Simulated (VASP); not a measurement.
# Sr3SnO (Pm-3m) in VASP: further runs

One crystal, Sr3SnO, is run at these levels: PBE, SCAN, PBEsol; tasks: band structure.

Program: VASP 6.6.1. These are calculated values, not measurements. Logs are shortened: lines on timing, memory, paths and dates and some standing lists are left out, and cuts for length are marked.

### Step 1. Starting point

Symmetry: Pm-3m, No. 221, cubic system. Conventional cell: a = 5.120 Å, b = 5.120 Å, c = 5.120 Å, α = 90.00°, β = 90.00°, γ = 90.00°. Sn (site symmetry m-3m) is surrounded by 12 Sr at 3.62 Å. Sr (site symmetry 4/mmm) is surrounded by 2 O at 2.56 Å. O (site symmetry m-3m) is surrounded by 6 Sr at 2.56 Å.

### Step 2. Band structure, PBE

Contents of INCAR:

```
SYSTEM = Sr3SnO
PREC = Accurate
ENCUT = 400
EDIFF = 1E-6
ISMEAR = -1
SIGMA = 0.05
LREAL = .FALSE.
LASPH = .TRUE.
NELM = 80
ALGO = Fast
ISIF = 2
LWAVE = .FALSE.
LCHARG = .FALSE.
GGA = PE
```

Contents of KPOINTS:

```
regular mesh
0
G
  5 5 5
  0 0 0
```

Contents of POSCAR:

```
Sr3SnO
1.0
    5.1200000000      0.0000000000      0.0000000000
    0.0000000000      5.1200000000      0.0000000000
    0.0000000000      0.0000000000      5.1200000000
Sn Sr O
1 3 1
Direct
    0.0000000000      0.0000000000      0.0000000000
    0.5000000000      0.5000000000      0.0000000000
    0.5000000000      0.0000000000      0.5000000000
    0.0000000000      0.5000000000      0.5000000000
    0.5000000000      0.5000000000      0.5000000000
```

Contents of KPOINTS_OPT:

```
path GXMGRX,MR
10
line-mode
reciprocal
 0.0000000000  0.0000000000  0.0000000000  G
 0.0000000000  0.5000000000  0.0000000000  X

 0.0000000000  0.5000000000  0.0000000000  X
 0.5000000000  0.5000000000  0.0000000000  M

 0.5000000000  0.5000000000  0.0000000000  M
 0.0000000000  0.0000000000  0.0000000000  G

 0.0000000000  0.0000000000  0.0000000000  G
 0.5000000000  0.5000000000  0.5000000000  R

 0.5000000000  0.5000000000  0.5000000000  R
 0.0000000000  0.5000000000  0.0000000000  X

 0.5000000000  0.5000000000  0.0000000000  M
 0.5000000000  0.5000000000  0.5000000000  R
```

Potentials or basis: VASP PAW PBE potentials, release 64 (Sn_d, Sr_sv, O_s).

Command:

```sh
> cat potpaw_PBE.64/Sn_d/POTCAR potpaw_PBE.64/Sr_sv/POTCAR potpaw_PBE.64/O_s/POTCAR > POTCAR
> mpirun -np 1 vasp_std > vasp.out
```

OUTCAR:

```text
SYSTEM = Sr3SnO
   PREC = Accurate
   ENCUT = 400
   EDIFF = 1E-6
   ISMEAR = -1
   LREAL = .FALSE.
   LASPH = .TRUE.
   NELM = 80
   ISIF = 2
   GGA = PE

 ion  position               nearest neighbor table
   1  0.000  0.000  0.000-   2 3.62   3 3.62   4 3.62   3 3.62   4 3.62   2 3.62   4 3.62   4 3.62
                             2 3.62   3 3.62   3 3.62   2 3.62
   2  0.500  0.500  0.000-   5 2.56   5 2.56   4 3.62   1 3.62   3 3.62   4 3.62   3 3.62   1 3.62
                             3 3.62   3 3.62   1 3.62   4 3.62   4 3.62   1 3.62
   3  0.500  0.000  0.500-   5 2.56   5 2.56   4 3.62   1 3.62   1 3.62   2 3.62   2 3.62   4 3.62
                             2 3.62   2 3.62   1 3.62   4 3.62   1 3.62   4 3.62
   4  0.000  0.500  0.500-   5 2.56   5 2.56   3 3.62   1 3.62   1 3.62   2 3.62   1 3.62   3 3.62
                             1 3.62   2 3.62   3 3.62   2 3.62   2 3.62   3 3.62
   5  0.500  0.500  0.500-   2 2.56   3 2.56   4 2.56   2 2.56   3 2.56   4 2.56

  LATTYP: Found a simple cubic cell.
 ALAT       =     5.1200000000

  Lattice vectors:

 A1 = (   5.1200000000,   0.0000000000,   0.0000000000)
 A2 = (   0.0000000000,   5.1200000000,   0.0000000000)
 A3 = (   0.0000000000,   0.0000000000,   5.1200000000)

Analysis of symmetry for initial positions (statically):
=====================================================================
 Subroutine PRICEL returns:
 Original cell was already a primitive cell.

 Routine SETGRP: Setting up the symmetry group for a
 simple cubic supercell.

 Subroutine GETGRP returns: Found 48 space group operations
 (whereof 48 operations were pure point group operations)
 out of a pool of 48 trial point group operations.

The static configuration has the point symmetry O_h .

Analysis of symmetry for dynamics (positions and initial velocities):
=====================================================================
 Subroutine PRICEL returns:
 Original cell was already a primitive cell.

 Routine SETGRP: Setting up the symmetry group for a
 simple cubic supercell.

 Subroutine GETGRP returns: Found 48 space group operations
 (whereof 48 operations were pure point group operations)
 out of a pool of 48 trial point group operations.

The dynamic configuration has the point symmetry O_h .

 Subroutine INISYM returns: Found 48 space group operations
 (whereof 48 operations are pure point group operations),
 and found     1 'primitive' translations

----------------------------------------------------------------------------------------

                                     Primitive cell

  volume of cell :     134.2177

  direct lattice vectors                    reciprocal lattice vectors
     5.120000000  0.000000000  0.000000000     0.195312500  0.000000000  0.000000000
     0.000000000  5.120000000  0.000000000     0.000000000  0.195312500  0.000000000
     0.000000000  0.000000000  5.120000000     0.000000000  0.000000000  0.195312500

  length of vectors
     5.120000000  5.120000000  5.120000000     0.195312500  0.195312500  0.195312500

  position of ions in fractional coordinates (direct lattice)
     0.000000000  0.000000000  0.000000000
     0.500000000  0.500000000  0.000000000
     0.500000000  0.000000000  0.500000000
     0.000000000  0.500000000  0.500000000
     0.500000000  0.500000000  0.500000000

  ion indices of the primitive-cell ions
   primitive index   ion index
                 1           1
                 2           2
                 3           3
                 4           4
                 5           5

----------------------------------------------------------------------------------------

 KPOINTS: regular mesh

Automatic generation of k-mesh.
 Grid dimensions read from file:
 generate k-points for:    5    5    5

 Generating k-lattice:

  Cartesian coordinates                     Fractional coordinates (reciprocal lattice)
     0.039062500  0.000000000  0.000000000     0.200000000  0.000000000  0.000000000
     0.000000000  0.039062500  0.000000000     0.000000000  0.200000000  0.000000000
     0.000000000  0.000000000  0.039062500     0.000000000  0.000000000  0.200000000

  Length of vectors
     0.039062500  0.039062500  0.039062500

  Shift w.r.t. Gamma in fractional coordinates (k-lattice)
     0.000000000  0.000000000  0.000000000

 Subroutine IBZKPT returns following result:
 ===========================================

 Found     10 irreducible k-points:

 Following reciprocal coordinates:
            Coordinates               Weight
  0.000000  0.000000  0.000000      1.000000
  0.200000  0.000000  0.000000      6.000000
  0.400000  0.000000  0.000000      6.000000
  0.200000  0.200000  0.000000     12.000000
  0.400000  0.200000  0.000000     24.000000
  0.400000  0.400000  0.000000     12.000000
  0.200000  0.200000  0.200000      8.000000
  0.400000  0.200000  0.200000     24.000000
  0.400000  0.400000  0.200000     24.000000
  0.400000  0.400000  0.400000      8.000000
   k-points           NKPTS =     10   k-points in BZ     NKDIM =     10   number of bands    NBANDS=     30
   number of dos      NEDOS =    301   number of ions     NIONS =      5
   total plane-waves  NPLWV =  46656
   dimension x,y,z NGX =    36 NGY =   36 NGZ =   36
   dimension x,y,z NGXF=    72 NGYF=   72 NGZF=   72
   ions per type =               1   3   1
   NGX,Y,Z   is equivalent  to a cutoff of  11.69, 11.69, 11.69 a.u.
   NGXF,Y,Z  is equivalent  to a cutoff of  23.38, 23.38, 23.38 a.u.
 SYSTEM =  Sr3SnO
   PREC   = accura    normal or accurate (medium, high low for compatibility)
   ISTART =      0    job   : 0-new  1-cont  2-samecut
   ICHARG =      2    charge: 1-file 2-atom 10-const
   ISPIN  =      1    spin polarized calculation?
   LNONCOLLINEAR =      F non collinear calculations
   LSORBIT =      F    spin-orbit coupling
   LASPH  =      T    aspherical Exc in radial PAW
   ENCUT  =  400.0 eV  29.40 Ry    5.42 a.u.   8.35  8.35  8.35*2*pi/ulx,y,z
   NELM   =     80;   NELMIN=  2; NELMDL= -5     # of ELM steps
   EDIFF  = 0.1E-05   stopping-criterion for ELM
   LREAL  =      F    real-space projection
   EDIFFG = 0.1E-04   stopping-criterion for IOM
   NSW    =      0    number of steps for IOM
   IBRION =     -1    ionic relax: 0-MD 1-quasi-New 2-CG
   NFREE  =      0    steps in history (QN), initial steepest desc. (CG)
   ISIF   =      2    stress and relaxation
   ISYM   =      2    0-nonsym 1-usesym 2-fastsym
   POTIM  = 0.5000    time-step for ionic-motion
   TEBEG  =    0.0;   TEEND  =   0.0 temperature during run
   PSTRESS=    0.0 pullay stress
   NELECT =      50.0000    total number of electrons
   NUPDOWN=      -1.0000    fix difference up-down
   EMIN   =  10.00;   EMAX   =-10.00  energy-range for DOS
   EFERMI =   0.00;   METHOD = LEGACY
   ISMEAR =    -1;   SIGMA  =   0.05  broadening in eV -4-tet -1-fermi 0-gaus
   EFERMI_NEDOS =   21; number of points for ismear=-14 and -15
   IALGO  =     68    algorithm
   IMIX   =      4    mixing-type and parameters
     AMIX     =   0.40;   BMIX     =  1.00
     AMIX_MAG =   1.60;   BMIX_MAG =  1.00
  volume/ion in A,a.u.               =      26.84       181.15
  Fermi-wavevector in a.u.,A,eV,Ry     =   1.177954  2.226010 18.879102  1.387575
  Thomas-Fermi vector in A             =   2.314291
   LORBIT       =      0    0 simple, 1 ext, 2 COOP (PROOUT), +10 PAW based schemes
   GGA     = PE    functional components
   LHFCALC =     F    Hartree Fock is set to
   AEXX    =    0.0000 exact exchange contribution
   IVDW    =     0    specifies the selected vdW correction
   LEPSILON=     F    determine dielectric tensor
   LRPA    =     F    only Hartree local field effects (RPA)
 non-spin polarized calculation
 RMM-DIIS sequential band-by-band and
  energy-cutoff  :      400.00
  volume of cell :      134.22
 maximum number of plane-waves:      2469
 NGX is ok and might be reduce to    36
   NGX = 17   NGY = 17   NGZ = 17

 number of electron      50.0000024 magnetization

 Free energy of the ion-electron system (eV)
  ---------------------------------------------------
  ext. energy  EPLUGINS =         0.00000000
  ---------------------------------------------------
  free energy    TOTEN  =       -21.22090685 eV

  energy without entropy =      -21.21830479  energy(sigma->0) =      -21.21960582

 E-fermi :   4.5148     XC(G=0):  -9.3479

 val. band max:        4.3148489915   @ k =   0.0000   0.0000   0.0000
 cond. band min:       4.5824639429   @ k =   0.0000   0.0000   0.0000
 fundamental gap:      0.2676149514
 Fermi energy:         4.5148013108

 k-point     1 :       0.0000    0.0000    0.0000
  band No.  band energies     occupation
      1     -31.4523      2.00000
      2     -31.3253      2.00000
      3     -31.3253      2.00000
      4     -15.9809      2.00000
      5     -15.9809      2.00000
      6     -15.9809      2.00000
[... 22 lines left out ...]
     29       5.0813      0.00002
     30       5.0815      0.00002

 k-point     2 :       0.2000    0.0000    0.0000
  band No.  band energies     occupation
      1     -31.4415      2.00000
      2     -31.3356      2.00000
      3     -31.3251      2.00000
      4     -15.9825      2.00000
      5     -15.9825      2.00000
      6     -15.9809      2.00000
[... 22 lines left out ...]
     29       5.9074      0.00000
     30       5.9075      0.00000

 k-point     3 :       0.4000    0.0000    0.0000
  band No.  band energies     occupation
      1     -31.4168      2.00000
      2     -31.3597      2.00000
      3     -31.3249      2.00000
      4     -15.9852      2.00000
      5     -15.9852      2.00000
      6     -15.9808      2.00000
[... 22 lines left out ...]
     29       7.1941      0.00000
     30       7.1962      0.00000

 k-point     4 :       0.2000    0.2000    0.0000
  band No.  band energies     occupation
      1     -31.4315      2.00000
      2     -31.3394      2.00000
      3     -31.3307      2.00000
      4     -15.9833      2.00000
      5     -15.9826      2.00000
      6     -15.9824      2.00000
[... 22 lines left out ...]
     29       6.1154      0.00000
     30       6.1608      0.00000

 k-point     5 :       0.4000    0.2000    0.0000
  band No.  band energies     occupation
      1     -31.4083      2.00000
      2     -31.3597      2.00000
      3     -31.3326      2.00000
      4     -15.9850      2.00000
      5     -15.9843      2.00000
      6     -15.9823      2.00000
[... 22 lines left out ...]
     29       6.7904      0.00000
     30       6.9169      0.00000

 k-point     6 :       0.4000    0.4000    0.0000
  band No.  band energies     occupation
      1     -31.3874      2.00000
      2     -31.3620      2.00000
      3     -31.3501      2.00000
      4     -15.9848      2.00000
      5     -15.9848      2.00000
      6     -15.9828      2.00000
[... 22 lines left out ...]
     29       6.6887      0.00000
     30       6.8625      0.00000

 k-point     7 :       0.2000    0.2000    0.2000
  band No.  band energies     occupation
      1     -31.4225      2.00000
      2     -31.3392      2.00000
      3     -31.3392      2.00000
      4     -15.9834      2.00000
      5     -15.9831      2.00000
      6     -15.9831      2.00000
[... 22 lines left out ...]
     29       6.6162      0.00000
     30       6.7358      0.00000

 k-point     8 :       0.4000    0.2000    0.2000
  band No.  band energies     occupation
      1     -31.4011      2.00000
      2     -31.3597      2.00000
      3     -31.3390      2.00000
      4     -15.9844      2.00000
      5     -15.9839      2.00000
      6     -15.9830      2.00000
[... 22 lines left out ...]
     29       6.8395      0.00000
     30       6.9614      0.00000

 k-point     9 :       0.4000    0.4000    0.2000
  band No.  band energies     occupation
      1     -31.3835      2.00000
      2     -31.3618      2.00000
      3     -31.3532      2.00000
      4     -15.9838      2.00000
      5     -15.9837      2.00000
      6     -15.9825      2.00000
[... 22 lines left out ...]
     29       6.8705      0.00000
     30       6.9127      0.00000

 k-point    10 :       0.4000    0.4000    0.4000
  band No.  band energies     occupation
      1     -31.3738      2.00000
      2     -31.3616      2.00000
      3     -31.3616      2.00000
      4     -15.9822      2.00000
      5     -15.9819      2.00000
      6     -15.9819      2.00000
[... 22 lines left out ...]
     29       7.1446      0.00000
     30       7.1455      0.00000

------------------------ aborting loop because EDIFF is reached ----------------------------------------

  FORCE on cell =-STRESS in cart. coord.  units (eV):
  Direction    XX          YY          ZZ          XY          YZ          ZX
  --------------------------------------------------------------------------------------
  -------------------------------------------------------------------------------------
  Total        1.3332800      1.3332800      1.3332800      0.0000000      0.0000000      0.0000000
  in kB       15.9155649     15.9155649     15.9155649      0.0000000      0.0000000      0.0000000
  external PRESSURE =      15.9155649 kB  Pullay stress =       0.0000000 kB

 VOLUME and BASIS-vectors are now :
 -----------------------------------------------------------------------------
  energy-cutoff  :      400.00
  volume of cell :      134.22
      direct lattice vectors                 reciprocal lattice vectors
     5.120000000  0.000000000  0.000000000     0.195312500  0.000000000  0.000000000
     0.000000000  5.120000000  0.000000000     0.000000000  0.195312500  0.000000000
     0.000000000  0.000000000  5.120000000     0.000000000  0.000000000  0.195312500

 POSITION                                       TOTAL-FORCE (eV/Angst)
 -----------------------------------------------------------------------------------
      0.00000      0.00000      0.00000         0.000000      0.000000      0.000000
      2.56000      2.56000      0.00000         0.000000      0.000000      0.000000
      2.56000      0.00000      2.56000         0.000000      0.000000      0.000000
      0.00000      2.56000      2.56000         0.000000      0.000000      0.000000
      2.56000      2.56000      2.56000         0.000000      0.000000      0.000000
 -----------------------------------------------------------------------------------
    total drift:                                0.000000      0.000000      0.000000

  FREE ENERGIE OF THE ION-ELECTRON SYSTEM (eV)
  ---------------------------------------------------
  free  energy   TOTEN  =       -21.2209068495 eV

  energy  without entropy=      -21.2183047882  energy(sigma->0) =      -21.21960582
```

It took 3.7 min on 1 thread of Intel Xeon Platinum 8488C (Sapphire Rapids), shared host; peak memory 0.23 GiB.

Results:

* Free energy: -21.2209 eV
* Pressure: 1.6 GPa
* Band gap along the path: none (metal or under the smearing width)

Levels at the corners of the path, in eV from the Fermi level:
```tsv
point	band 23	band 24	band 25	band 26	band 27	band 28
Γ	-0.20	-0.20	0.07	0.07	0.07	0.57
X	-2.94	-0.88	-0.88	1.09	1.09	2.25
X	-2.94	-0.88	-0.88	1.09	1.09	2.25
M	-2.02	-2.02	-1.18	1.61	2.22	2.22
M	-2.02	-2.02	-1.18	1.61	2.22	2.22
Γ	-0.20	-0.20	0.07	0.07	0.07	0.57
Γ	-0.20	-0.20	0.07	0.07	0.07	0.57
R	-1.09	-1.09	-1.09	0.85	0.85	0.85
R	-1.09	-1.09	-1.09	0.85	0.85	0.85
X	-2.94	-0.88	-0.88	1.09	1.09	2.25
M	-2.02	-2.02	-1.18	1.61	2.22	2.22
R	-1.09	-1.09	-1.09	0.85	0.85	0.85
```

Caveat: spin-orbit coupling is left out, which moves the levels of the heavy elements.

### Step 3. Band structure, PBE

POSCAR is that of step 2.

Contents of INCAR.step1:

```
SYSTEM = Sr3SnO
PREC = Accurate
ENCUT = 520
EDIFF = 1E-6
ISMEAR = -1
SIGMA = 0.05
LREAL = .False.
LASPH = .True.
NELM = 60
ALGO = Normal
ISIF = 2
LWAVE = .False.
LCHARG = .True.
GGA = PE
NBANDS = 33
```

Contents of KPOINTS.step1:

```
regular mesh
0
Gamma
  5 5 5
  0 0 0
```

Contents of INCAR.step2:

```
SYSTEM = Sr3SnO
PREC = Accurate
ENCUT = 520
EDIFF = 1E-6
ISMEAR = 0
SIGMA = 0.05
LREAL = .False.
LASPH = .True.
NELM = 60
ALGO = Normal
ISIF = 2
LWAVE = .False.
LCHARG = .False.
GGA = PE
NBANDS = 33
ICHARG = 11
```

Contents of KPOINTS.step2:

```
path GXMGRX,MR
15
line-mode
reciprocal
 0.0000000000  0.0000000000  0.0000000000  G
 0.0000000000  0.5000000000  0.0000000000  X

 0.0000000000  0.5000000000  0.0000000000  X
 0.5000000000  0.5000000000  0.0000000000  M

 0.5000000000  0.5000000000  0.0000000000  M
 0.0000000000  0.0000000000  0.0000000000  G

 0.0000000000  0.0000000000  0.0000000000  G
 0.5000000000  0.5000000000  0.5000000000  R

 0.5000000000  0.5000000000  0.5000000000  R
 0.0000000000  0.5000000000  0.0000000000  X

 0.5000000000  0.5000000000  0.0000000000  M
 0.5000000000  0.5000000000  0.5000000000  R
```

Potentials or basis: VASP PAW PBE potentials, release 54 (Sn_d, Sr_sv, O).

Command:

```sh
> cat potpaw_PBE.54/Sn_d/POTCAR potpaw_PBE.54/Sr_sv/POTCAR potpaw_PBE.54/O/POTCAR > POTCAR
> cp INCAR.step1 INCAR
> cp KPOINTS.step1 KPOINTS
> mpirun -np 1 vasp_std > vasp.out
> cp INCAR.step2 INCAR
> cp KPOINTS.step2 KPOINTS
> mpirun -np 1 vasp_std > vasp.out
```

Wall time 4.1 min (1 thread of Intel Xeon Platinum 8488C (Sapphire Rapids), shared host); peak memory 0.49 GiB.

It converged, with:

| Quantity | Value |
| --- | --- |
| Band gap along the path | none (metal or under the smearing width) |

Levels at the corners of the path, in eV from the Fermi level:
```csv
point,band 23,band 24,band 25,band 26,band 27,band 28
Γ,-0.20,-0.20,0.07,0.07,0.07,0.57
X,-2.94,-0.88,-0.88,1.08,1.09,2.25
X,-2.94,-0.88,-0.88,1.08,1.09,2.25
M,-2.02,-2.02,-1.18,1.61,2.22,2.22
M,-2.02,-2.02,-1.18,1.61,2.22,2.22
Γ,-0.20,-0.20,0.07,0.07,0.07,0.57
Γ,-0.20,-0.20,0.07,0.07,0.07,0.57
R,-1.09,-1.09,-1.09,0.85,0.85,0.85
R,-1.09,-1.09,-1.09,0.85,0.85,0.85
X,-2.94,-0.88,-0.88,1.08,1.09,2.25
M,-2.02,-2.02,-1.18,1.61,2.22,2.22
R,-1.09,-1.09,-1.09,0.85,0.85,0.85
```

Caveat: the log is that of the step along the path at fixed density, whose energy, stress, charges and moments have no meaning; spin-orbit coupling is left out, which moves the levels of the heavy elements.

[end of part 1 of 2]
